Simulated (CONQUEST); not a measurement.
The system is TePd.

```
CELL_PARAMETERS angstrom
4.15210 0.00000 0.00000
0.00000 5.67190 0.00000
0.00000 0.00000 7.19165
ATOMIC_POSITIONS crystal
Te 0.00000 0.75000 0.33333
Te 0.50000 0.75000 0.83333
Te 0.00000 0.25000 0.66667
Te 0.50000 0.25000 0.16667
Pd 0.00000 0.50000 0.00000
Pd 0.50000 0.50000 0.50000
Pd 0.00000 0.00000 0.00000
Pd 0.50000 0.00000 0.50000
```

- Program: CONQUEST 1.3
- Task: single point
- Functional: PBEsol
- Potentials or basis: PseudoDojo NC PBEsol, DZP, grid cutoff 120 Ha
- k mesh: 7 × 5 × 4
- Occupations: fermi-dirac, width 0.05 eV
- Spin: no spin polarisation

On this cell: pressure 1.8 GPa; largest force 0.009 eV/Å; band gap on the k mesh none (metal or under the smearing width).

The same run follows on a disturbed copy (atoms moved at random, drawn with an rms of 0.05 Å):

```
Te Pd
1.0
     4.15210    0.00000    0.00000
     0.00000    5.67190    0.00000
     0.00000    0.00000    7.19165
Te Pd
4 4
Direct
  0.00256 0.74893 0.33472
  0.50256 0.74893 0.83472
  0.49973 0.24351 0.16773
  0.99973 0.24351 0.66773
  0.00408 0.50876 0.00764
  0.50408 0.50876 0.50764
  0.01144 0.00052 0.99321
  0.51144 0.00052 0.49321
```

Problem. What does the disturbed cell give?

Solution. The energy (extrapolated to zero smearing) moves by +8.0 meV/atom; pressure 1.9 GPa; largest force 0.528 eV/Å; band gap on the k mesh none (metal or under the smearing width).

Forces on the atoms (eV/Å):
```
Te   0.114  0.040  0.023
Te   0.114  0.040  0.023
Te   0.173  0.303 -0.101
Te   0.173  0.303 -0.101
Pd  -0.102 -0.497 -0.147
Pd  -0.102 -0.497 -0.147
Pd  -0.209  0.148  0.224
Pd  -0.209  0.148  0.224
```

Stress tensor (GPa, compression positive):
```
 1.78 -0.03  0.05
-0.03  1.52  0.04
 0.05  0.04  2.50
```

The forces don't sum to zero, so they hold noise of the program's grid.

Caveats: the box holds several primitive cells, so bands are folded and the points are those of the box's own zone; the basis of atomic orbitals isn't converged, which shifts pressures, moduli and gaps.

Run times: of two timed runs behind this (PBEsol single point), the shorter needed 1.7 min of wall time and the longer 2.2 min, on one thread of Intel Xeon Platinum 8488C (Sapphire Rapids). Launch command: `OMP_NUM_THREADS=1 Conquest`. The hosts were shared with other jobs, which can slow a run.
